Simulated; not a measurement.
The cell is the one relaxed in the Materials Project (mp-417), not relaxed further here; entries there can be hypothetical.

MnRh: DFT, PBE, PAW with the program's default frozen-core files, scalar-relativistic.

Command: `dft run input.yaml --threads 1 --pin off --max-ram 3072MiB --backend cpu --events-out ev --progress --plain --runs-dir out` The run took 18 s on 1 thread of AMD EPYC 9R45 (Zen 5), on a shared host.

```yaml
crystal:
  lattice:
    - [3.02748965, 0.0, 0.0]
    - [0.0, 3.02748965, 0.0]
    - [0.0, 0.0, 3.02748965]
  atoms:
    - { symbol: Mn, position: [0.0, 0.0, 0.0], spin: 4.0 }
    - { symbol: Rh, position: [0.5, 0.5, 0.5], spin: 1.0 }
magnetization:
  spin_polarized: true
kpoints:
  mp_grid: { grid: [11, 11, 11] }
  band_path:
    path:
      - [0.0, 0.0, 0.0]
      - [0.0, 0.5, 0.0]
      - [0.5, 0.5, 0.0]
      - [0.0, 0.0, 0.0]
      - [0.5, 0.5, 0.5]
      - [0.0, 0.5, 0.0]
      - [0.5, 0.5, 0.5]
      - [0.5, 0.5, 0.0]
    npoints: 14
scf:
  occupations: { method: fermi_dirac, width: 0.05 }
hamiltonian:
  xc: pbe
  pseudopotentials: { kind: paw }
output:
  forces: true
  stress: true
  eigenvalues: true
  efg: { contact_densities: true }
  populations: true
  bader: true
  dos: { projected: true, de: 0.2, e_range: [-14, 8] }
  write_density: true
  write_potential: true
  elf: true
  volumetric_format: npy
```

Output:

```
Rh: output.efg is read without spin–orbit coupling, which moves field gradients at and beside such atoms by some per cent and up to a factor of two; PAW files take it under magnetization.noncollinear and magnetization.spin_orbit
Engine: dft
Pseudopotentials: kind: paw
Pseudopotential: Mn, paw, valence charge 15, recommended cutoff 420 eV (normal)
Pseudopotential: Rh, paw, valence charge 17, recommended cutoff 420 eV (normal)
Functional definition: PBE
  parameter kappa = 0.804
  parameter beta = 0.06672455060314922
  exchange = pbe_x(kappa = kappa, mu = beta*pi^2/3)
  correlation = pbe_c(beta = beta)
Crystal: 2 atoms, lattice volume = 27.749 Å³
Basis set: ecut = 420 eV, 515 PW (Γ), exchange–correlation on 48×48×48 points (8 copies of the dense FFT grid, shifted against one another)
Bands: 23, of which v1, the nominal top of the filled ones, is band 16 counted from 1 (15 counted from 0)
Symmetry: 48 space group operations
Space group: Pm-3m (ITA 221), of the structure as read, at distance tolerance 3.0e-5 Å
Magnetic group: BNS 221.92 (UNI 1594), of the structure as read, at distance tolerance 3.0e-5 Å
k-points: 56 of 1331
Non-local potential: Mn, projectors of the file, l = 0: 3, l = 1: 2, l = 2: 3, l = 3: 1
Non-local potential: Rh, projectors of the file, l = 0: 3, l = 1: 2, l = 2: 2, l = 3: 1
PAW form: soft (Blöchl's): semilocal exchange-correlation on the pseudo side does not see the compensation charge
PAW one-centre angular grid: Mn, 590 points (default); XC on 64 Gauss nodes
PAW one-centre angular grid: Rh, 590 points (default); XC on 64 Gauss nodes
Initial density: superposition of atomic densities (chi_scale 0.1, normalization cell)
Starting moments: Σ|m| = 5 μB on 2 of 2 sites
Initial wavefunctions: pseudopotential atomic-orbital guess
Functional: x = pbe(κ = 0.804, μ = 0.2195149727645171), c = pbe(β = 0.06672455060314922)
SCF iter   1: F=—  HF=-10302.717132 eV  |F-HF|=—  |Δ(HF+E_count)|=         —  Δρ=6.76e-2 (↑6.76e-2 ↓4.56e-2)  dr2=2.62e0  dr2_m=2.89e-1  M=3.973 μB ∫|m|=3.991 μB  β_m=0.30  ethr=3.10e-3  ⟨swp⟩=4.7  Hψ=9819  notcnv=0
Mixer restart at iter 1: flushing history
preconditioner: auto → none  [metal: Δε(μ)=0.016 eV  Ē_g=8.947 eV  σ=0.050 eV  W_gap=0.08  n_scr=6 (ndim 8)  ℏωp=28.2 eV  f_vac=0.000  D(μ)=1.31/eV (n_scr^D=6)  sad-step TF]
SCF iter   2: F=—  HF=-10302.055908 eV  |F-HF|=—  |Δ(HF+E_count)|=   6.61e-1  Δρ=3.91e-2 (↑3.91e-2 ↓2.97e-2)  dr2=1.00e0  dr2_m=1.10e-1  M=4.013 μB ∫|m|=4.041 μB  β_m=0.50  ethr=3.10e-3  ⟨swp⟩=2.0  Hψ=4090  notcnv=0  defer=130
SCF iter   3: F=—  HF=-10302.054281 eV  |F-HF|=—  |Δ(HF+E_count)|=   1.63e-3  Δρ=1.92e-2 (↑1.92e-2 ↓1.46e-2)  dr2=2.92e-1  dr2_m=8.23e-3  M=4.052 μB ∫|m|=4.098 μB  β_m=0.40  ethr=3.10e-3  ⟨swp⟩=2.4  Hψ=4202  notcnv=0  defer=130
SCF iter   4: F=—  HF=-10301.997675 eV  |F-HF|=—  |Δ(HF+E_count)|=   5.66e-2  Δρ=8.03e-3 (↑8.03e-3 ↓6.28e-3)  dr2=1.45e-2  dr2_m=6.23e-3  M=4.056 μB ∫|m|=4.109 μB  β_m=0.52  ethr=9.12e-4  ⟨swp⟩=2.4  Hψ=4376  notcnv=0  defer=133
SCF iter   5: F=—  HF=-10302.041656 eV  |F-HF|=—  |Δ(HF+E_count)|=   4.40e-2  Δρ=3.09e-3 (↑3.09e-3 ↓1.97e-3)  dr2=2.94e-3  dr2_m=8.15e-4  M=4.056 μB ∫|m|=4.121 μB  β_m=0.76  ethr=4.52e-5  ⟨swp⟩=2.0  Hψ=4967  notcnv=0  defer=133
SCF iter   6: F=—  HF=-10302.049553 eV  |F-HF|=—  |Δ(HF+E_count)|=   7.90e-3  Δρ=1.36e-3 (↑1.36e-3 ↓8.03e-4)  dr2=8.65e-4  dr2_m=7.56e-5  M=4.057 μB ∫|m|=4.128 μB  β_m=0.83  ethr=9.19e-6  ⟨swp⟩=2.1  Hψ=3951  notcnv=0  defer=133
SCF iter   7: F=—  HF=-10302.049936 eV  |F-HF|=—  |Δ(HF+E_count)|=   3.84e-4  Δρ=3.01e-4 (↑1.92e-4 ↓3.01e-4)  dr2=1.45e-5  dr2_m=1.32e-5  M=4.056 μB ∫|m|=4.129 μB  β_m=0.91  ethr=2.70e-6  ⟨swp⟩=2.0  Hψ=3884  notcnv=0  defer=133
SCF iter   8: F=—  HF=-10302.049943 eV  |F-HF|=—  |Δ(HF+E_count)|=   6.38e-6  Δρ=1.15e-4 (↑1.12e-4 ↓1.15e-4)  dr2=1.90e-5  dr2_m=6.61e-8  M=4.056 μB ∫|m|=4.130 μB  β_m=0.80  ethr=4.52e-8  ⟨swp⟩=2.0  Hψ=4014  notcnv=0  defer=133
SCF iter   9: F=—  HF=-10302.049942 eV  |F-HF|=—  |Δ(HF+E_count)|=   9.25e-7  Δρ=5.22e-5 (↑5.22e-5 ↓5.17e-5)  dr2=3.84e-6  dr2_m=8.59e-9  M=4.056 μB ∫|m|=4.130 μB  β_m=0.86  ethr=4.52e-8  ⟨swp⟩=1.5  Hψ=2862  notcnv=0  defer=133
SCF iter  10: F=—  HF=-10302.049941 eV  |F-HF|=—  |Δ(HF+E_count)|=   3.77e-7  Δρ=8.77e-6 (↑8.77e-6 ↓6.26e-6)  dr2=8.13e-8  dr2_m=6.24e-10  M=4.056 μB ∫|m|=4.130 μB  β_m=0.93  ethr=1.20e-8  ⟨swp⟩=2.3  Hψ=3243  notcnv=0  defer=133
SCF iter  11: F=-10302.049941 eV  HF=-10302.049941 eV  |F-HF|=1.49e-8  |Δ(HF+E_count)|=   1.96e-9  Δρ=3.68e-6 (↑2.80e-6 ↓3.68e-6)  dr2=1.61e-8  dr2_m=6.76e-11  M=4.056 μB ∫|m|=4.130 μB  ethr=2.54e-10  ⟨swp⟩=8.2  Hψ=15036  notcnv=0
SCF 1 converged in 11 iterations: F = -10302.049941 eV  dr2 = 1.61e-8
  greatest PAW one-centre occupation: 1.001 electrons in one spin orbital (limit 2), on the Mn atom at site 0 (counted from 0), in its partial waves of l = 1
NSCF: frozen V_eff on 99 k-points
SCF converged after 11 iterations
Magnetization: 4.0560 μB (18.0280 up, 13.9720 down)
Absolute magnetization: 4.1292 μB (∫|ρ↑−ρ↓|, with the PAW one-centre terms)
Spin contamination: 0.1220 ħ² per cell (⟨S²⟩ above its minimum at these occupations)
Per-site moments (μB) at R_I (Å): [(3.4431878544600956, 1.0815267154702144), (0.5269111558609324, 1.0815267154702144)]
Free energy (F): -10302.049941 eV
Harris-Foulkes:  -10302.049941 eV  (|F-HF|=1.49e-8)
Internal energy: -10302.036899 eV  (E = F + TS)
E sigma→0 (E₀):  -10302.043420 eV
Entropy (-TS):   -0.013042 eV (-6.521 meV/atom)
Fermi energy:    18.721059 eV
--- Per-component energies (eV) ---
  E_band       = -322.093789
  E_kinetic    = 874.944210
  E_local      = -3423.636180  (includes V_loc(G=0)·N_el)
  E_nonlocal   = 600.779895
  E_hartree    = 1310.712860
  E_xc         = -334.826150
  E_vxc        = -423.024694  (∫ρ·V_xc dr)
  E_paw        = -4889.155440  (= ΣΔE_a)
  E_vpaw       = -572.584307  (= ΣTr[D̂ρ^β])
  E_aug_tail   = 0.000834  (compensation charges beyond the density's cutoff)
  E_ewald      = -4440.856927
  E_smearing   = -0.013042  (= −TS)
  E_closure    = 0.000000  (closes the sum)
  Σ components = -10302.049941   (vs F -10302.049941, Δ=0.00e0)
--- Forces (eV/Å), atoms counted from 1 ---
  atom   1  Mn    -0.00000000     0.00000000     0.00000000
  atom   2  Rh     0.00000000    -0.00000000     0.00000000
  max |Σ_I F_I| component: 8.47e-29 eV/Å
--- Stress (GPa, compression-positive) ---
        0.868367      -0.000000       0.000000
        0.000000       0.868367       0.000000
        0.000000       0.000000       0.868367
  P = ⅓ Tr σ = 0.8684 GPa (8.684 kbar)
--- PAW observables at the nuclei: V_zz in 10²¹ V/m², potentials from the cell's mean, atoms counted from 1 ---
  atom   1  Mn V_zz =    -0.000000   η = 0.0000   by run symmetry: forbidden
            electrostatic potential = -3038.690191 V   contact ρ = 87798.552416 e/Å³   contact ρ_s (e/Å³): all electrons -2.465617, valence +4.871610
  atom   2  Rh V_zz =    -0.000000   η = 0.0000   by run symmetry: forbidden
            electrostatic potential = -7025.504930 V   contact ρ = 789884.259893 e/Å³   contact ρ_s (e/Å³): all electrons -5.313665, valence -4.162451
--- Band table (eV; the first three rows and the last of 112) ---
  k-point 0 ↑: bands = ["-62.1808", "-59.8011", "-30.8979", "-30.8979", "-30.8979", "-27.6442", "-27.6442", "-27.6442", "10.7950", "13.3753", "13.3753", "16.0534", "16.0534", "16.0534", "17.6007", "17.6007", "19.0189", "19.0189", "19.0189", "27.3714", "27.3714", "27.3714", "34.5889"]
  k-point 1 ↑: bands = ["-62.1803", "-59.8007", "-30.9012", "-30.8970", "-30.8970", "-27.6543", "-27.6443", "-27.6443", "10.9570", "13.4498", "13.4725", "16.0521", "16.0521", "16.1060", "17.5066", "17.6376", "18.8250", "18.8250", "18.9540", "26.5520", "27.7429", "27.7429", "34.4276"]
  k-point 2 ↑: bands = ["-62.1791", "-59.7995", "-30.9098", "-30.8945", "-30.8945", "-27.6812", "-27.6446", "-27.6446", "11.4259", "13.6689", "13.7375", "16.0584", "16.0584", "16.2601", "17.2342", "17.7436", "18.3439", "18.3439", "18.7668", "24.7985", "28.7506", "28.7506", "34.0256"]
  k-point 55 ↓: bands = ["-59.3299", "-58.3559", "-27.3268", "-27.3001", "-27.3001", "-27.1857", "-27.1857", "-27.1587", "14.9156", "14.9897", "14.9897", "17.7658", "17.7658", "17.8033", "19.2395", "19.2395", "21.3683", "21.3683", "26.5333", "27.5659", "27.5659", "28.0617", "29.2277"]
--- Löwdin populations: 2 sites ---
  site symbol       q [e]    m [muB]
     0     Mn     14.4820     3.6096
     1     Rh     17.2241     0.4875
  spilling = 0.009183 (of n_electrons = 32.000000)
--- Bader charges: 2 sites ---
  site symbol  charge [e]  shift [e]    m [muB]
     0     Mn      0.7198     0.0015     3.5317
     1     Rh     -0.7198     0.0015     0.5243
  estimated error of the sums over rays = 3.7e-4 e
```

populations.tsv:

```
# site	symbol	l	j	q_up	q_dn
# orbitals = lowdin
# n_electrons = 32.000000
# spilling = 0.009183
0	Mn	0_3S	-	0.999107	0.999262
0	Mn	0_4S	-	0.427102	0.428228
0	Mn	1_3P	-	2.998520	2.998372
0	Mn	2_3D	-	4.621088	1.010346
1	Rh	0_4S	-	0.995115	0.994820
1	Rh	0_5S	-	0.409774	0.455362
1	Rh	1_4P	-	2.997566	2.995648
1	Rh	2_4D	-	4.453331	3.922499
```

bader_charges.tsv:

```
# site	symbol	x_ang	y_ang	z_ang	partial_charge_e	electrons	volume_ang3	relative_density_drop	shared_charge_e	partial_wave_shift_e	spin_moment_mub
# quadrature_error_electrons = 3.7e-4
0	Mn	0.0000	0.0000	0.0000	0.71976	24.28024	10.60	-	0.71976	0.00149	3.53173
1	Rh	1.5137	1.5137	1.5137	-0.71976	45.71976	17.15	-	-0.71976	0.00149	0.52429
```

Other magnetic orders may lie lower; this is the state that the run reached.
